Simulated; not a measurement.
# Ba2ZrO4: the band gap up the ladder of functionals

One table from this session's results is given with a row withheld; the runs are named, their logs left out.

Code: an electronic-structure code. PAW datasets, plane waves. The values are computed, spin-unpolarised, and not measurements.

**The cell**

The cell was relaxed beforehand with r2SCAN.

It is tetragonal, I4/mmm (No. 139); a = 4.196 Å, c = 13.474 Å in the conventional setting, 16.94 Å³ an atom. Ba has 9 O at 2.63–2.97 Å; Zr has 6 O at 2.10–2.12 Å; O has 1 Zr at 2.12 Å and 5 Ba at 2.63–2.97 Å; O has 2 Zr at 2.10 Å and 4 Ba at 2.89 Å.

Structure file:

```
CELL_PARAMETERS angstrom
-2.09798 2.09798 6.73703
2.09798 -2.09798 6.73703
2.09798 2.09798 -6.73703
ATOMIC_POSITIONS crystal
Ba 0.35261 0.35261 0.00000
Ba 0.64739 0.64739 0.00000
Zr 0.00000 0.00000 0.00000
O 0.15719 0.15719 0.00000
O 0.84281 0.84281 0.00000
O 0.50000 0.00000 0.50000
O 0.00000 0.50000 0.50000
```

The first run:

File input.yaml:

```yaml
crystal:
  lattice:
    - [-2.0979816939, 2.0979816939, 6.7370335286]
    - [2.0979816939, -2.0979816939, 6.7370335286]
    - [2.0979816939, 2.0979816939, -6.7370335286]
  atoms:
    - { symbol: Ba, position: [0.3526115403, 0.3526115403, 0.0] }
    - { symbol: Ba, position: [0.6473884597, 0.6473884597, 0.0] }
    - { symbol: Zr, position: [0.0, 0.0, 0.0] }
    - { symbol: O, position: [0.1571930417, 0.1571930417, 0.0] }
    - { symbol: O, position: [0.8428069583, 0.8428069583, 0.0] }
    - { symbol: O, position: [0.5, 0.0, 0.5] }
    - { symbol: O, position: [0.0, 0.5, 0.5] }
kpoints:
  mp_grid: { grid: [8, 8, 8] }
  band_path:
    path:
      - [[0.0, 0.0, 0.0], [4.920135180259e-18, -4.920135180259e-18, 0.5], [0.25, 0.25, 0.25], [2.318695027544e-18, 0.5, -2.318695027544e-18], [0.0, 0.0, 0.0], [0.5, 0.5, -0.5], [0.2742440951607, 0.7257559048393, -0.2742440951607]]
      - [[-0.2742440951607, 0.2742440951607, 0.2742440951607], [0.0, 0.0, 0.0]]
      - [[4.920135180259e-18, -4.920135180259e-18, 0.5], [-0.0484881903214, 0.0484881903214, 0.5]]
      - [[0.5, 0.5, -0.0484881903214], [0.5, 0.5, -0.5]]
    npoints: 10
hamiltonian:
  xc: pbe
scf:
  occupations: { method: fermi_dirac, width: 0.02 }
  n_extra_bands: 5
output:
  forces: true
  stress: true
  eigenvalues: true
```

Run with:

```sh
$ dft run input.yaml --threads 2 --pin off --max-ram 29491MiB --backend cpu --events-out ev --progress --plain --runs-dir out
```

Among the steps run: PBE band path; Single point with r2SCAN; Single point with HSE06; PBE+SOC; Single point with PBE0.

One table of the session follows, with a row left open; its other results are not shown here.

```
  level  gap (eV)
    PBE      3.12
 r2SCAN      3.62
  HSE06         ?
PBE+SOC      3.11
   PBE0      5.36
```

**Question.** Estimate the row for HSE06.

As computed: gap (eV): 4.61. In the column «gap (eV)» it lies between r2SCAN (3.62) and PBE0 (5.36).

Meshes: PBE 8×8×8, r2SCAN 8×8×8, HSE06 6×6×6, PBE+SOC 8×8×8, PBE0 6×6×6

PBE reaches 68 % of the HSE06 value, and r2SCAN 79 %. PBE0 lies 0.75 eV above HSE06, which differs from it by screening the long-range exchange.

Caveats from the session: Warnings in the runs' records: stress scf threshold loose, stress exchange threshold loose.

Time and hardware: 5 timed runs behind this (inputs of 7 atoms) took 10 s to 3.6 min of wall time each (median 24 s), on 2 threads of AMD EPYC 7R13 (Zen 3), plus one NVIDIA H100 GPU for 3 of the runs. Of these: PBE band structure, 10 s on 2 threads; r2SCAN single point, 18 s on 2 threads; PBE0 single point, 3.5 min on one NVIDIA H100 GPU, with 2 threads; HSE06 single point, 3.6 min on one NVIDIA H100 GPU, with 2 threads. This isn't a like-for-like benchmark. The hosts were shared with other jobs. The program was a development build.
